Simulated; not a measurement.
Take a crystal in which Tl has been replaced by Al on all its sites, with the cell rescaled by a rough guess (in some cases also distorted within its space group) and nothing relaxed:

```
Y Al
1.0
     4.18400    0.00000    0.00000
     0.00000    4.18400    0.00000
     0.00000    0.00000    4.18400
Y Al
1 3
Direct
  0.00000 0.00000 0.00000
  0.00000 0.50000 0.50000
  0.50000 0.00000 0.50000
  0.50000 0.50000 0.00000
```

Method: DFT PBE, scalar-relativistic, plane waves, PAW.

Plane waves to 420 eV, a k mesh through Γ of 10×10×10 on the computed 4-atom cell and Gaussian smearing (0.10 eV); no spin polarisation.

Problem. Will this cell want to expand or contract, and how hard?

Solution. The pressure is 4.5 GPa (positive in compression), so the cell would expand.

Problem. Is it a metal on this mesh?

Solution. Yes, a band crosses the Fermi level.

Problem. What is its energy against the elements in their standard states?

Solution. -0.411 eV/atom at this unrelaxed geometry, with the elements in the same functional.

Cost: 3 timed runs behind this needed 1.9 to 7.2 s of wall time each, on one thread (processor not recorded). For example: PBE single point, 3.1 s. The program was a development build.
